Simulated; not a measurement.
# RbMgF3: energy from the work of forces and stress

```xyz
5
Lattice="4.0569 0.0000 0.0000 0.0000 4.0569 0.0000 0.0000 0.0000 4.0569" Properties=species:S:1:pos:R:3 pbc="T T T"
Rb    0.0000    0.0000    0.0000
Mg    2.0285    2.0285    2.0285
F     0.0000    2.0285    2.0285
F     2.0285    0.0000    2.0285
F     2.0285    2.0285    0.0000
```

Level of theory: DFT PBE, scalar-relativistic, plane waves, PAW.

Plane waves to 420 eV, a k mesh through Γ of 6×6×6 on the computed 5-atom cell and Gaussian smearing (0.02 eV); no spin polarisation.

At the start the stress (GPa, compression positive, xx yy zz yz xz xy) is 3.93 3.93 3.93 0.00 0.00 0.00 and all forces are under 0.005 eV/Å. Each variant moves atoms by u and then strains the cell by ε, so an atom ends at (r + u)(1 + ε); shears are tensor components, each standing twice in ε. The starting volume is 66.77 Å³.

Variant 1: strain (xx yy zz yz xz xy, %) 4.21 4.21 4.21 0.00 0.00 0.00. There the stress is -3.83 -3.83 -3.83 0.00 0.00 0.00 GPa.

Variant 2: strain (xx yy zz yz xz xy, %) -3.63 -3.63 -3.63 0.00 0.00 0.00. There the stress is 15.46 15.46 15.46 0.00 0.00 0.00 GPa.

Variant 3: strain (xx yy zz yz xz xy, %) 2.33 4.67 6.00 1.12 -0.64 0.39. There the stress is -2.99 -4.09 -4.60 -0.84 0.50 -0.31 GPa.

Variant 4: no strain, moves (Å) F5 (0.141, -0.004, 0.052). There the stress is 4.05 4.13 4.24 0.00 -0.02 -0.01 GPa and the forces (eV/Å) are Rb1 (0.14, -0.01, 0.02); Mg2 (0.11, 0.00, 0.23); F3 (0.27, 0.00, 0.10); F4 (-0.05, -0.01, 0.10); F5 (-0.48, 0.02, -0.45).

Task: Estimate each change of free energy from forces and stresses by the trapezoid rule along the path (r + tu)(1 + tε), t from 0 to 1, and compare with the computed change.

Result: The derivative of the energy along the path is −F·u(1 + tε) for the atoms and −V σ(1 + tε)⁻¹ : ε for the cell, with F, σ and V taken at t (σ positive in compression; 1 eV/Å³ = 160.2 GPa). Averaging t = 0 and t = 1 gives, in meV per atom:
| variant | work on atoms | work on cell | sum | computed |
| --- | --- | --- | --- | --- |
| 1 | 0.0 | 1.2 | 1.2 | 4.4 |
| 2 | 0.0 | 83.0 | 83.0 | 80.2 |
| 3 | 0.0 | 4.1 | 4.1 | 8.1 |
| 4 | 9.2 | 0.0 | 9.2 | 9.2 |

The rule is exact for a quadratic energy surface and overshoots a term ct³ by c/2, so the difference between the last two columns measures the net anharmonic part along the path (terms of opposite sign can cancel, and the finite basis adds a little): 0 to 72 % here.

Symmetry holds off the tilts and polar distortions that many cubic perovskites undergo.

Timing: 5 timed runs behind this (PBE single point; inputs of 5 atoms) took 2.5 to 18 s of wall time each (median 2.5 s), on one thread (processor not recorded). The program was a development build.
